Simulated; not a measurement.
Runs of the program on MnAu4. Symmetry: I4/m, No. 87, tetragonal system. The conventional cell has a = 6.531 Å, b = 6.531 Å, c = 4.002 Å, α = 90.00°, β = 90.00°, γ = 90.00°. Around Au (site symmetry m) lie 9 Au at 2.85 to 2.98 Å and 3 Mn at 2.86 to 2.93 Å. Mn (site symmetry 4/m) has 12 Au at 2.86 to 2.93 Å as nearest neighbours. The cell is a database's computed one.

```tsv
task	level	spin	cell	k mesh	points for each segment of the path	gap on the mesh (eV)	pressure (GPa)	moment (μB)	relaxed volume (Å³/atom)	largest force (eV/Å)
band structure	PBEsol	collinear, ferromagnetic start	as given	8 × 8 × 8	14	none	-5.9	4.15	-	0.02
relaxation of cell and atoms	LDA	collinear, ferromagnetic start	relaxed	8 × 8 × 8	-	none	0.0	3.93	(a)	-
band structure	LDA	non-collinear, ferromagnetic start, SOC	as given	6 × 6 × 6	14	none	-12.1	4.02	-	0.06
relaxation of cell and atoms	PBEsol+D3(BJ)	collinear, ferromagnetic start	relaxed	8 × 8 × 8	-	none	0.0	(b)	15.84	-
```

Alike in all rows: potentials or basis built-in PAW; cutoff (eV) 420; smearing fermi-dirac 0.05 eV.

Estimate the missing entries.

(a) 15.87; (b) 3.99.

Caveats: the PAW data sets come from PBE, with cores solved anew for the run's functional, which leaves a small shift of forces and pressure; the plane-wave basis is chosen anew once the cell has moved, so the energies of steps on either side of that aren't comparable (some runs); spin-orbit coupling is left out, which moves the levels of the heavy elements (some runs); the thresholds are loose for stress (some runs); pairwise dispersion overbinds metals, which lowers pressure and volume (some runs).

A k mesh can miss the band edges, and rows without SOC leave out spin-orbit coupling on Au.

A gap of «none» marks a metal or a gap under the smearing width.

Runs at the PBE level aren't shown here.

Wall times with 5 atoms in the input: PBEsol band structure, 15 s; LDA cell relaxation, 40 s; PBEsol+D3(BJ) cell relaxation, 47 s; LDA band structure with spin-orbit coupling, 87 s. They ran on 2 threads of AMD EPYC 9R45 (Zen 5). Launch command: `dft run input.yaml --threads 2 --pin off --max-ram 5632MiB --backend cpu --events-out ev --progress --plain --runs-dir out`. The times give a sense of scale, and aren't a controlled comparison. The hosts were shared with other jobs. The program was a development build.
